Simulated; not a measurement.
# How the vibrations of AlGa₃N₄ change with volume

Method: DFT LDA, scalar-relativistic, plane waves, PAW. Settings: 420 eV plane-wave cutoff, Γ-centred 6×6×6 mesh, fixed occupations. No spin polarisation. Phonons by linear response, acoustic sum rule imposed.

Equilibrium structure at this level:
```yaml
crystal:
  lattice:
    - [4.42697, 0.00000, 0.00000]
    - [0.00000, 4.42697, 0.00000]
    - [0.00000, 0.00000, 4.42697]
  atoms:
    - { symbol: Al, position: [0.00000, 0.00000, 0.00000] }
    - { symbol: Ga, position: [0.50000, 0.50000, 0.00000] }
    - { symbol: Ga, position: [0.50000, 0.00000, 0.50000] }
    - { symbol: Ga, position: [0.00000, 0.50000, 0.50000] }
    - { symbol: N, position: [0.75482, 0.75482, 0.24518] }
    - { symbol: N, position: [0.75482, 0.24518, 0.75482] }
    - { symbol: N, position: [0.24518, 0.75482, 0.75482] }
    - { symbol: N, position: [0.24518, 0.24518, 0.24518] }
```

The run warned that the force constants aren't converged on this k mesh, so the frequencies and all that is formed from them are rough.

Cells at 0.98 and 1.02 times the equilibrium volume were relaxed in shape and atoms as far as symmetry leaves them free; γ = −d ln ν / d ln V, modes matched by rank.

Q: Give the optical frequencies at Γ without the LO field (cm⁻¹) at the three volumes and the mode Grüneisen parameters.

A:
```tsv
0.98 V	V	1.02 V	γ	degeneracy
194	194	194	0.05	3
239	238	237	0.22	3
426	418	410	0.91	3
592	575	559	1.42	3
630	611	593	1.52	3
689	667	646	1.59	3
709	691	673	1.28	2
726	709	692	1.20	1
```

Q: What pressures hold the two strained cells, and what bulk modulus follows?

A: 4.30 GPa at 0.98 V and -3.89 GPa at 1.02 V, so B = −dP/d ln V ≈ 205 GPa.

Q: How does the gap respond?

A: It is 2.70, 2.56 and 2.42 eV at 0.98, 1 and 1.02 V: dE_g/d ln V = -7.1 eV.

Q: And the dielectric constants (a third of the trace)?

A: ε∞: 5.31, 5.38, 5.46; ε0: 9.3, 9.6, 9.8, in order of rising volume.

Wall times, where recorded: LDA relaxation (2 runs, 8 atoms), 8.2 to 8.3 s each; LDA cell relaxation (8 atoms), 53 s; LDA phonon run (3 runs), 2.7 to 4.8 min each. They ran on 2 threads of Arm Neoverse V2 or Intel Xeon at 2.5 GHz (Skylake/Cascade Lake). Launch command of the longest: `dft run input.yaml --threads 2 --pin off --max-ram 7168MiB --backend cpu --events-out ev --progress --plain --runs-dir out`. The times give a sense of scale, and aren't a controlled comparison. The hosts were shared with other jobs. The program was a development build.
